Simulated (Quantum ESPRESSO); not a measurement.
# BP (F-43m) in Quantum ESPRESSO: relaxation of the atoms with LDA

Aim: the relaxation of the atoms of BP with LDA.

All numbers are computed with Quantum ESPRESSO 7.5; they aren't measurements. Logs are shortened: lines on timing, memory, paths and dates and some standing lists are left out, and cuts for length are marked.

### 1 The undisturbed crystal

It takes space group F-43m (No. 216, cubic). Conventional cell: a = 4.538 Å, b = 4.538 Å, c = 4.538 Å, α = 90.00°, β = 90.00°, γ = 90.00°. Around P (site symmetry -43m) lie 4 B at 1.97 Å. Around B (site symmetry -43m) lie 4 P at 1.97 Å.

### 2 Relaxation of the atoms, LDA (atoms moved at random, drawn with an rms of 0.1 Å)

Contents of pw.in:

```
&CONTROL
  calculation = 'relax'
  prefix = 'pwscf'
  outdir = './tmp'
  pseudo_dir = './pseudo'
  tprnfor = .true.
  disk_io = 'low'
  nstep = 40
  forc_conv_thr = 0.0004
  etot_conv_thr = 1d-05
/
&SYSTEM
  ibrav = 0
  nat = 2
  ntyp = 2
  ecutwfc = 76
  nbnd = 9
  occupations = 'smearing'
  smearing = 'mp'
  degauss = 0.00999582
/
&ELECTRONS
  conv_thr = 4d-10
  electron_maxstep = 120
  mixing_beta = 0.5
/
&IONS
  ion_dynamics = 'bfgs'
/
ATOMIC_SPECIES
P     30.9738 P.upf
B     10.8100 B.upf
CELL_PARAMETERS angstrom
   0.0000000000    2.2690000000    2.2690000000
   2.2690000000    0.0000000000    2.2690000000
   2.2690000000    2.2690000000    0.0000000000
ATOMIC_POSITIONS crystal
P      0.7191700000    0.7977870000    0.7424670000
B     -0.0130790000   -0.0040010000    0.0082920000
K_POINTS automatic
10 10 10 0 0 0
```

Potentials or basis: PseudoDojo 0.4.1 SR LDA stringent.

Launch:

```
$ OMP_NUM_THREADS=1 pw.x -in pw.in > pw.out
```

pw.out:

```text
This program is part of the open-source Quantum ESPRESSO suite
     for quantum simulation of materials; please cite
[... 6 lines left out ...]
     --------------------
     sticks:   dense  smooth     PW     G-vecs:    dense   smooth      PW
     Sum         769     769    241                14163    14163    2421

     Using Slab Decomposition

     bravais-lattice index     =            0
     lattice parameter (alat)  =       6.0638  a.u.
     unit-cell volume          =     157.6631 (a.u.)^3
     number of atoms/cell      =            2
     number of atomic types    =            2
     number of electrons       =         8.00
     number of Kohn-Sham states=            9
     kinetic-energy cutoff     =      76.0000  Ry
     charge density cutoff     =     304.0000  Ry
     scf convergence threshold =      4.0E-10
     mixing beta               =       0.5000
     number of iterations used =            8  plain     mixing
     energy convergence thresh.=      1.0E-05
     force convergence thresh. =      4.0E-04
     Exchange-correlation= SLA  PW   NOGX NOGC
                           (   1   4   0   0   0   0   0)
     nstep                     =           40

     celldm(1)=   6.063849  celldm(2)=   0.000000  celldm(3)=   0.000000
     celldm(4)=   0.000000  celldm(5)=   0.000000  celldm(6)=   0.000000

     crystal axes: (cart. coord. in units of alat)
               a(1) = (   0.000000   0.707107   0.707107 )
               a(2) = (   0.707107   0.000000   0.707107 )
               a(3) = (   0.707107   0.707107   0.000000 )

     reciprocal axes: (cart. coord. in units 2 pi/alat)
               b(1) = ( -0.707107  0.707107  0.707107 )
               b(2) = (  0.707107 -0.707107  0.707107 )
               b(3) = (  0.707107  0.707107 -0.707107 )

     PseudoPot. # 1 for P  read from file:
     P.upf
     Pseudo is Norm-conserving + core correction, Zval =  5.0
     Generated using ONCVPSP code by D. R. Hamann
     Using radial grid of 1298 points,  6 beta functions with:
                l(1) =   0
                l(2) =   0
                l(3) =   1
                l(4) =   1
                l(5) =   2
                l(6) =   2

     PseudoPot. # 2 for B  read from file:
     B.upf
     Pseudo is Norm-conserving + core correction, Zval =  3.0
     Generated using ONCVPSP code by D. R. Hamann
     Using radial grid of 1498 points,  4 beta functions with:
                l(1) =   0
                l(2) =   0
                l(3) =   1
                l(4) =   1

     atomic species   valence    mass     pseudopotential
     P                 5.00    30.97380     P ( 1.00)
     B                 3.00    10.81000     B ( 1.00)

     No symmetry found

   Cartesian axes

     site n.     atom                  positions (alat units)
         1        P      tau(   1) = (   1.0891240   1.0335334   1.0726506  )
         2        B      tau(   2) = (   0.0030342  -0.0033849  -0.0120774  )

     number of k points=   504  Methfessel-Paxton smearing, width (Ry)=  0.0100

     Number of k-points >= 100: set verbosity='high' to print them.

     Dense  grid:    14163 G-vectors     FFT dimensions: (  36,  36,  36)

     Initial potential from superposition of free atoms

     starting charge       7.9997, renormalised to       8.0000
     Starting wfcs are    8 randomized atomic wfcs +    1 random wfcs

     Self-consistent Calculation

     iteration #  1     ecut=    76.00 Ry     beta= 0.50
     Davidson diagonalization with overlap
     ethr =  1.00E-02,  avg # of iterations =  5.8

     total energy              =     -19.85437182 Ry
     estimated scf accuracy    <       0.17119760 Ry

     iteration #  2     ecut=    76.00 Ry     beta= 0.50
     Davidson diagonalization with overlap
     ethr =  2.14E-03,  avg # of iterations =  1.1

     total energy              =     -19.87946701 Ry
     estimated scf accuracy    <       0.01163975 Ry

     iteration #  3     ecut=    76.00 Ry     beta= 0.50
     Davidson diagonalization with overlap
     ethr =  1.45E-04,  avg # of iterations =  3.5

     total energy              =     -19.88021185 Ry
     estimated scf accuracy    <       0.00179863 Ry

     iteration #  4     ecut=    76.00 Ry     beta= 0.50
     Davidson diagonalization with overlap
     ethr =  2.25E-05,  avg # of iterations =  3.4

     total energy              =     -19.88038920 Ry
     estimated scf accuracy    <       0.00004371 Ry
[... 32 lines left out ...]
!    total energy              =     -19.88040192 Ry
     estimated scf accuracy    <          3.1E-10 Ry
     smearing contrib. (-TS)   =      -0.00000181 Ry
     internal energy E=F+TS    =     -19.88040011 Ry

     The total energy is F=E-TS. E is the sum of the following terms:
     one-electron contribution =       6.46443660 Ry
     hartree contribution      =       1.25936677 Ry
     xc contribution           =      -6.64185237 Ry
     ewald contribution        =     -20.96235112 Ry

     convergence has been achieved in   8 iterations

     Forces acting on atoms (cartesian axes, Ry/au):

     atom    1 type  1   force =    -0.04622334    0.04152912   -0.04244756
     atom    2 type  2   force =     0.04622334   -0.04152912    0.04244756

     Total force =     0.106424     Total SCF correction =     0.000002

     BFGS Geometry Optimization
     Energy error            =      1.1E-02 Ry
     Gradient error          =      4.6E-02 Ry/Bohr

     number of scf cycles    =   1
     number of bfgs steps    =   0

     energy             new  =     -19.8804019178 Ry

     new trust radius        =       0.0752533083 bohr
     new conv_thr            =       0.0000000004 Ry

ATOMIC_POSITIONS (crystal)
P                0.7244530158        0.7826043460        0.7468694251
B               -0.0183620158        0.0111816540        0.0038895749

     NEW-OLD atomic charge density approx. for the potential

     Self-consistent Calculation

     iteration #  1     ecut=    76.00 Ry     beta= 0.50
     Davidson diagonalization with overlap
     ethr =  1.00E-06,  avg # of iterations =  9.7

     total energy              =     -19.88903100 Ry
     estimated scf accuracy    <       0.00054128 Ry

     iteration #  2     ecut=    76.00 Ry     beta= 0.50
     Davidson diagonalization with overlap
     ethr =  6.77E-06,  avg # of iterations =  1.0

     total energy              =     -19.88904333 Ry
     estimated scf accuracy    <       0.00006506 Ry
[... 54 lines left out ...]
     number of scf cycles    =   2
     number of bfgs steps    =   1

     energy             old  =     -19.8804019178 Ry
     energy             new  =     -19.8890489765 Ry

     CASE: energy            _new < energy            _old

     new trust radius        =       0.0717295134 bohr
     new conv_thr            =       0.0000000002 Ry

ATOMIC_POSITIONS (crystal)
P                0.7293182293        0.7681171806        0.7515992816
B               -0.0232272293        0.0256688194       -0.0008402816

     NEW-OLD atomic charge density approx. for the potential

     Self-consistent Calculation

     iteration #  1     ecut=    76.00 Ry     beta= 0.50
     Davidson diagonalization with overlap
     c_bands:  1 eigenvalues not converged
     c_bands:  1 eigenvalues not converged
     ethr =  1.00E-06,  avg # of iterations = 10.0

     total energy              =     -19.89077145 Ry
     estimated scf accuracy    <       0.00055070 Ry

     iteration #  2     ecut=    76.00 Ry     beta= 0.50
     Davidson diagonalization with overlap
     ethr =  6.88E-06,  avg # of iterations =  1.0

     total energy              =     -19.89078389 Ry
     estimated scf accuracy    <       0.00006460 Ry

     iteration #  3     ecut=    76.00 Ry     beta= 0.50
     Davidson diagonalization with overlap
     ethr =  8.07E-07,  avg # of iterations =  1.2

     total energy              =     -19.89078952 Ry
     estimated scf accuracy    <       0.00000241 Ry

     iteration #  4     ecut=    76.00 Ry     beta= 0.50
     Davidson diagonalization with overlap
     ethr =  3.02E-08,  avg # of iterations =  1.7

     total energy              =     -19.89078977 Ry
     estimated scf accuracy    <       0.00000001 Ry

     iteration #  5     ecut=    76.00 Ry     beta= 0.50
     Davidson diagonalization with overlap
     ethr =  1.58E-10,  avg # of iterations =  4.0

     total energy              =     -19.89078980 Ry
     estimated scf accuracy    <          1.4E-09 Ry
[... 122 lines left out ...]
     energy             old  =     -19.8907897980 Ry
     energy             new  =     -19.8910602517 Ry

     CASE: energy            _new < energy            _old

     new trust radius        =       0.0018241753 bohr
     new conv_thr            =            8.4E-12 Ry

ATOMIC_POSITIONS (crystal)
P                0.7280419546        0.7719056356        0.7503734494
B               -0.0219509546        0.0218803644        0.0003855506

     NEW-OLD atomic charge density approx. for the potential

     Self-consistent Calculation

     iteration #  1     ecut=    76.00 Ry     beta= 0.50
     Davidson diagonalization with overlap
     ethr =  1.00E-06,  avg # of iterations =  2.0

     Threshold (ethr) on eigenvalues was too large:
     Diagonalizing with lowered threshold

     Davidson diagonalization with overlap
     ethr =  3.79E-09,  avg # of iterations =  3.0

     total energy              =     -19.89106295 Ry
     estimated scf accuracy    <       0.00000037 Ry

     iteration #  2     ecut=    76.00 Ry     beta= 0.50
     Davidson diagonalization with overlap
     ethr =  4.62E-09,  avg # of iterations =  1.0

     total energy              =     -19.89106296 Ry
     estimated scf accuracy    <       0.00000004 Ry

     iteration #  3     ecut=    76.00 Ry     beta= 0.50
     Davidson diagonalization with overlap
     ethr =  5.50E-10,  avg # of iterations =  1.4

     total energy              =     -19.89106296 Ry
     estimated scf accuracy    <          1.6E-09 Ry

     iteration #  4     ecut=    76.00 Ry     beta= 0.50
     Davidson diagonalization with overlap
     ethr =  1.94E-11,  avg # of iterations =  2.5

     End of self-consistent calculation

     Number of k-points >= 100: set verbosity='high' to print the bands.

     the Fermi energy is     9.5831 ev

!    total energy              =     -19.89106296 Ry
     estimated scf accuracy    <          4.4E-12 Ry
     smearing contrib. (-TS)   =       0.00000000 Ry
     internal energy E=F+TS    =     -19.89106296 Ry

     The total energy is F=E-TS. E is the sum of the following terms:
     one-electron contribution =       6.47689498 Ry
     hartree contribution      =       1.25613501 Ry
     xc contribution           =      -6.64085341 Ry
     ewald contribution        =     -20.98323954 Ry

     convergence has been achieved in   4 iterations

     Forces acting on atoms (cartesian axes, Ry/au):

     atom    1 type  1   force =    -0.00002164    0.00003150   -0.00002985
     atom    2 type  2   force =     0.00002164   -0.00003150    0.00002985

     Total force =     0.000069     Total SCF correction =     0.000000
     Energy error            =      2.7E-06 Ry
     Gradient error          =      3.1E-05 Ry/Bohr

     bfgs converged in   5 scf cycles and   4 bfgs steps
     (criteria: energy <  1.0E-05 Ry, force <  4.0E-04 Ry/Bohr)

     End of BFGS Geometry Optimization

     Final energy             =     -19.8910629635 Ry

Begin final coordinates

ATOMIC_POSITIONS (crystal)
P                0.7280419546        0.7719056356        0.7503734494
B               -0.0219509546        0.0218803644        0.0003855506
End final coordinates

=------------------------------------------------------------------------------=
   JOB DONE.
=------------------------------------------------------------------------------=
```

Wall time 5.9 min (1 thread of Arm Neoverse V2, shared host); peak memory 0.16 GiB.

What came out:

* Free energy: -270.6317 eV
* Energy gained by relaxing: 72.5 meV/atom
* Ionic steps: 5
* Band gap on the k mesh: 1.20 eV, indirect (least direct gap 3.39 eV)

Step by step:
```
step  energy change (eV)  largest force (eV/Å)
   1              0.0000                1.9348
   2             -0.1176                0.9439
   3             -0.1413                0.3798
   4             -0.1450                0.0369
   5             -0.1451                0.0012
```

Final structure:
```xyz
2
Lattice="0.0000 2.2690 2.2690 2.2690 0.0000 2.2690 2.2690 2.2690 0.0000" Properties=species:S:1:pos:R:3 pbc="T T T"
P     3.4541    3.3545    3.4034
B     0.0505   -0.0489   -0.0002
```

Caveat: this smearing can shift energies of a crystal with a gap. A k mesh can miss the band edges.
